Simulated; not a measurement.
## Polymorphs of CaSe

These are results of DFT PBE, scalar-relativistic, plane waves, PAW, not measurements. Settings: cutoff 420 eV, Γ-centred meshes no coarser than 0.19 Å⁻¹ for metals and 0.3 Å⁻¹ for insulators (2π included), Gaussian smearing.

These are static lattice energies at zero pressure. Larger cells and other orderings weren't all tried, so the list isn't exhaustive. No run is spin-polarised.

| # | started from | space group | atoms | V (Å³/atom) | ΔE (meV/atom) | gap on mesh (eV) |
| --- | --- | --- | --- | --- | --- | --- |
| 1 | database cell | Fm-3m (No. 225) | 2 | 26.4 | 0 | 2.08 |
| 2 | wurtzite type, changed | P6_3/mmc (No. 194) | 4 | 32.3 | 117 | 2.48 |
| 3 | caesium chloride type | Pm-3m (No. 221) | 2 | 24.3 | 343 | 0.79 |

The lowest structure: Space group Fm-3m (No. 225), cubic, a = 5.958 Å. Around Ca lie 6 Se at 2.98 Å; around Se lie 6 Ca at 2.98 Å. Its energy against the elements is -2.031 eV/atom. The zero of energy is the lowest elemental structures computed at the same level; no fitted shifts are applied.

```xyz
2
Lattice="0.0000 2.9791 2.9791 2.9791 0.0000 2.9791 2.9791 2.9791 0.0000" Properties=species:S:1:pos:R:3 pbc="T T T"
Ca    0.0000    0.0000    0.0000
Se    2.9791    2.9791    2.9791
```

The second: Space group P6_3/mmc (No. 194), hexagonal, a = 5.027 Å, c = 5.896 Å. Around Ca lie 5 Se at 2.90–2.95 Å; Se has 5 Ca at 2.90–2.95 Å.

(1) At what pressure would number 3, the only denser structure, take over if both were incompressible?

Results:

(1) ΔE/ΔV is 343 meV/atom over 26.44 − 24.32 Å³/atom, about 26 GPa. This crude estimate ignores compression.

Cost: 11 of the runs behind this took 3.2 to 93 s of wall time each (median 6.7 s), on one thread of various AMD EPYC, Arm Neoverse and Intel Xeon processors (where recorded). Some hosts were shared with other jobs. The program was a development build.
